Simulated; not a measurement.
## SiO$_{2}$ (I-42d), symmetry broken, then relaxed

Computed with an electronic-structure code, DFT LDA, scalar-relativistic, plane waves, PAW. Settings: plane waves to 420 eV, k-mesh 6×6×6 (Γ-centred), Gaussian smearing 0.05 eV. No spin polarisation. Energies are free energies at this smearing, counted from the undisturbed cell; pressure is positive in compression.

Reference structure (relaxed at this level; this form isn't the usual structure):

```
CELL_PARAMETERS angstrom
-2.46250 2.46250 3.64367
2.46250 -2.46250 3.64367
2.46250 2.46250 -3.64367
ATOMIC_POSITIONS crystal
Si 0.00000 0.00000 0.00000
Si 0.75000 0.25000 0.50000
O 0.97428 0.62500 0.84928
O 0.37500 0.22428 0.34928
O 0.77572 0.12500 0.15072
O 0.87500 0.02572 0.65072
```

The atoms are displaced (Å, in the unstrained cell):

| atom | ux | uy | uz |
| --- | --- | --- | --- |
| Si1 | -0.007 | 0.103 | 0.041 |
| Si2 | 0.059 | -0.032 | 0.038 |
| O3 | 0.107 | 0.021 | -0.125 |
| O4 | -0.088 | 0.019 | 0.054 |
| O5 | -0.077 | -0.073 | -0.008 |
| O6 | 0.005 | -0.036 | 0.000 |

The cell is strained by (-0.0428, 0.0309, 0.1199, -0.0143, 0.0397, 0.0957) (xx, yy, zz, yz, xz, xy; engineering shear). Cell and atoms are then relaxed.

Does the relaxation return to the undisturbed structure?

Yes (up to a choice of domain or origin): same space group and volume, and an energy 0.0 meV/atom from it. The disturbance itself cost 298.4 meV/atom. The final space group reads I-42d (tolerance 0.05 Å) and the volume changes by -0.02 %.

Final structure:

```xyz
6
Lattice="-2.4609 2.4619 3.6422 2.4626 -2.4618 3.6431 2.4626 2.4634 -3.6421" Properties=species:S:1:pos:R:3 pbc="T T T"
Si    4.9252    0.0016    0.0011
Si    0.0014    2.4627    1.8214
O     1.2328    2.9513    2.7321
O     0.4897    1.2322    0.9092
O    -1.2297    1.9722    2.7318
O    -0.4877    3.6950    0.9120
```

The relaxation, step by step (energy from the first step; small jumps at an unchanged geometry come where the plane waves are selected anew for the new cell):

| step | ΔE (meV/atom) | largest force component (eV/Å) | pressure (GPa) |
| --- | --- | --- | --- |
| 1 | 0.0 | 3.366 | -13.36 |
| 2 | -184.9 | 2.072 | -8.97 |
| 3 | -287.5 | 0.555 | -2.93 |
| 4 | -298.3 | 0.019 | 0.21 |
| 5 | -298.0 | 0.002 | 0.00 |
| 6 | -297.9 | 0.003 | -0.14 |
| 7 | -298.3 | 0.002 | 0.02 |
| 8 | -298.3 | 0.002 | 0.02 |
| 9 | -298.3 | 0.000 | 0.01 |
| 10 | -298.4 | 0.000 | 0.01 |

Frames along the relaxation (Å, eV/Å):

```xyz
6
Lattice="-2.167 2.394 4.014 2.312 -2.447 4.147 2.403 2.682 -4.049" Properties=species:S:1:pos:R:3:forces:R:3 pbc="T T T" step=1
Si   -0.001    0.105    0.045   -1.011   -2.879    1.049
Si    0.210    2.495    2.066   -2.230    3.020    0.425
O     1.476    3.109    2.925   -1.441   -0.581    1.253
O     0.463    1.301    1.080    0.237   -2.611   -2.103
O    -1.107    1.877    3.012    3.366    1.501   -0.503
O    -0.270    3.741    0.985    1.079    1.549   -0.120
6
Lattice="-2.265 2.415 3.914 2.328 -2.374 3.940 2.443 2.549 -3.892" Properties=species:S:1:pos:R:3:forces:R:3 pbc="T T T" step=2
Si    0.023    0.064    0.034   -1.259   -2.072    0.516
Si    0.142    2.482    2.010   -1.591    1.611    0.056
O     1.396    3.071    2.857   -0.441   -0.482    0.962
O     0.442    1.264    1.040    0.474   -1.505   -1.266
O    -1.117    1.882    2.949    1.883    1.309   -0.126
O    -0.362    3.697    0.982    0.934    1.138   -0.142
6
Lattice="-2.423 2.458 3.736 2.412 -2.437 3.722 2.497 2.509 -3.725" Properties=species:S:1:pos:R:3:forces:R:3 pbc="T T T" step=3
Si    0.007    0.014    0.017   -0.392   -0.555   -0.017
Si    0.039    2.493    1.884   -0.378    0.321   -0.052
O     1.307    2.999    2.740   -0.099   -0.170    0.337
O     0.434    1.235    0.970    0.176   -0.313   -0.281
O    -1.188    1.994    2.824    0.464    0.427    0.019
O    -0.427    3.711    0.916    0.228    0.291   -0.006
6
Lattice="-2.424 2.441 3.670 2.423 -2.433 3.667 2.458 2.466 -3.666" Properties=species:S:1:pos:R:3:forces:R:3 pbc="T T T" step=4
Si    0.000    0.000    0.005   -0.005    0.005   -0.018
Si    0.017    2.455    1.836   -0.001    0.007   -0.012
O     1.242    2.965    2.744    0.002    0.003    0.015
O     0.498    1.225    0.919    0.011   -0.002   -0.001
O    -1.196    1.950    2.761   -0.006   -0.011    0.007
O    -0.476    3.681    0.917   -0.001   -0.003    0.010
6
Lattice="-2.426 2.444 3.665 2.437 -2.445 3.674 2.458 2.475 -3.666" Properties=species:S:1:pos:R:3:forces:R:3 pbc="T T T" step=5
Si   -0.001    0.000    0.004    0.001   -0.001   -0.002
Si    0.019    2.459    1.833   -0.001    0.000    0.000
O     1.242    2.953    2.753   -0.001    0.000    0.001
O     0.497    1.233    0.909    0.002    0.001   -0.001
O    -1.202    1.955    2.749   -0.001   -0.001   -0.001
O    -0.463    3.695    0.923   -0.001    0.001    0.002
6
Lattice="-2.426 2.444 3.665 2.437 -2.445 3.674 2.458 2.475 -3.666" Properties=species:S:1:pos:R:3:forces:R:3 pbc="T T T" step=6
Si   -0.001    0.000    0.004    0.001   -0.001    0.001
Si    0.019    2.459    1.833    0.000    0.000    0.000
O     1.242    2.953    2.753    0.002   -0.001    0.001
O     0.497    1.233    0.909    0.000    0.002   -0.001
O    -1.202    1.955    2.749   -0.003    0.000   -0.002
O    -0.463    3.695    0.923    0.001   -0.001    0.001
6
Lattice="-2.454 2.457 3.644 2.459 -2.457 3.647 2.462 2.464 -3.644" Properties=species:S:1:pos:R:3:forces:R:3 pbc="T T T" step=7
Si    0.000    0.000    0.000    0.001    0.000    0.000
Si    0.005    2.461    1.823    0.000    0.000    0.001
O     1.236    2.951    2.734   -0.001    0.001   -0.001
O     0.493    1.232    0.907    0.001    0.000    0.000
O    -1.224    1.966    2.734    0.000    0.000   -0.001
O    -0.484    3.694    0.915    0.000   -0.002    0.000
6
Lattice="-2.454 2.457 3.644 2.459 -2.457 3.647 2.462 2.464 -3.644" Properties=species:S:1:pos:R:3:forces:R:3 pbc="T T T" step=8
Si    0.000    0.000    0.000    0.001    0.000    0.000
Si    0.005    2.461    1.823    0.000    0.000    0.001
O     1.236    2.951    2.734   -0.001    0.001   -0.001
O     0.493    1.232    0.907    0.000    0.000    0.000
O    -1.224    1.966    2.734    0.000    0.000   -0.001
O    -0.484    3.694    0.915    0.000   -0.002    0.000
6
Lattice="-2.461 2.462 3.642 2.463 -2.462 3.643 2.463 2.463 -3.642" Properties=species:S:1:pos:R:3:forces:R:3 pbc="T T T" step=9
Si    0.000    0.000    0.000    0.000    0.000    0.000
Si    0.001    2.463    1.821    0.000    0.000    0.000
O     1.233    2.951    2.732    0.000    0.000    0.000
O     0.490    1.232    0.909    0.000    0.000    0.000
O    -1.230    1.972    2.732    0.000    0.000    0.000
O    -0.488    3.695    0.912    0.000    0.000    0.000
6
Lattice="-2.461 2.462 3.642 2.463 -2.462 3.643 2.463 2.463 -3.642" Properties=species:S:1:pos:R:3:forces:R:3 pbc="T T T" step=10
Si    0.000    0.000    0.000    0.000    0.000    0.000
Si    0.001    2.463    1.821    0.000    0.000    0.000
O     1.233    2.951    2.732    0.000    0.000    0.000
O     0.490    1.232    0.909    0.000    0.000    0.000
O    -1.230    1.972    2.732    0.000    0.000    0.000
O    -0.488    3.695    0.912    0.000    0.000    0.000
```

Wall times with 6 atoms in the input, where recorded: LDA single point (2 runs), 9.6 to 24 s each; LDA cell relaxation, 4.5 min. They ran on one thread of Intel Xeon Platinum 8259CL (Skylake/Cascade Lake). Launch command: `dft run input.yaml --threads 1 --pin off --max-ram 2560MiB --backend cpu --events-out ev --progress --plain --runs-dir out`. The times give a sense of scale, and aren't a controlled comparison. The hosts were shared, and the program was a development build.
